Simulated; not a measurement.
**SCF settings and convergence: YbH2**

The cell (12 atoms) is YbH2 as an experimental structure (space group Pnma). Source: COD entry 2020134, which need not be the ambient phase.

```
H Yb
1.0
     5.87500    0.00000    0.00000
     0.00000    3.56500    0.00000
     0.00000    0.00000    6.78100
H Yb
8 4
Direct
  0.97900 0.25000 0.67500
  0.52100 0.75000 0.17500
  0.47900 0.25000 0.82500
  0.02100 0.75000 0.32500
  0.35800 0.25000 0.43300
  0.14200 0.75000 0.93300
  0.85800 0.25000 0.06700
  0.64200 0.75000 0.56700
  0.24300 0.25000 0.11100
  0.25700 0.75000 0.61100
  0.74300 0.25000 0.38900
  0.75700 0.75000 0.88900
```

Numbers behind element symbols give the atom's place in this list.

These are results of an electronic-structure code, DFT, PBE, PAW, plane waves, scalar-relativistic, not measurements.

| Setting | Value |
| --- | --- |
| Plane-wave cutoff | 420 eV |
| k-point mesh | 3×5×3 (Γ-centred) |
| Occupations | Gaussian smearing, 0.1 eV |
| Spin | off |

The starting density is a sum of atomic densities corrected by a trained network, so it is already close to self-consistency.

Spin–orbit coupling is left out, so orbital moments of the f shell are missing. Gaps of semilocal functionals run low against measured ones.

Launched as:
```sh
dft run input.yaml --threads 2 --pin off --max-ram 5120MiB --backend cpu --events-out ev --progress --plain --runs-dir out
```

Machine: 2 threads of Arm Neoverse V1, on a shared host.

Each row changes the named settings. The search for lower states is off throughout, and rows that name a mixer don't switch to direct minimisation unless they say so. “A, then B” is a new run with the settings A changed by B. Counts include iterations that the program adds to test a close or to solve more bands, and some failed runs stop two short of their limit.

```tsv
settings	iteration limit	outcome	wall time (s)	result against the default run
default SCF settings	default	converged in 9 iterations	3.9	reference
Broyden, β 1.0, history 16, no preconditioner	60	converged in 22 iterations	7.2	the same free energy
Broyden, β 0.1, history 2, no preconditioner	60	converged in 16 iterations	5.4	the same free energy
Broyden, β 0.7, preconditioner local Kerker	60	converged in 15 iterations	5.4	the same free energy
Broyden, β 0.5, history 16, no preconditioner	60	converged in 11 iterations	4.6	the same free energy
linear mixing, β 0.4, Kerker	60	not converged after 60 iterations	51	cycles
linear mixing, β 0.4, Kerker, then preconditioner removed	60	not converged after 60 iterations	100	cycles
linear mixing, β 0.4, Kerker, then β lowered to 0.1	60	not converged after 60 iterations	12	slow
linear mixing, β 0.4, Kerker, then mixing history raised to 8	60	converged in 17 iterations	6	the same free energy
linear mixing, β 0.4, Kerker, then a switch to direct minimisation allowed after 20 iterations, with a limit of 60	60	converged in 27 iterations	47	the same free energy
iteration limit 10	10	converged in 9 iterations	4.2	the same free energy
Anderson, β 0.8, history 12, no preconditioner	60	converged in 15 iterations	5.7	the same free energy
linear mixing, β 0.2, no preconditioner	60	not converged after 60 iterations	21	slow
linear mixing, β 0.2, no preconditioner, then β lowered to 0.05	60	not converged after 60 iterations	12	slow
linear mixing, β 0.2, no preconditioner, then a switch to direct minimisation allowed after 20 iterations, with a limit of 60	60	converged in 26 iterations	28	the same free energy
linear mixing, β 0.2, no preconditioner, then mixing history raised to 8	60	converged in 12 iterations	4.8	the same free energy
linear mixing, β 0.2, no preconditioner, then β raised to 0.5	60	not converged after 60 iterations	130	cycles
Broyden, β 0.9, history 16, no preconditioner	60	converged in 22 iterations	8	the same free energy
```

With the default settings (MSR1 mixing, preconditioner Resta) the run converges, with a gap of 0.36 eV on the k-mesh. At the default threshold and band count the same state takes 9 iterations at best (“default SCF settings”) and 27 at worst (“linear mixing, β 0.4, Kerker, then a switch to direct minimisation allowed after 20 iterations, with a limit of 60”). 6 of 18 runs gave no result.
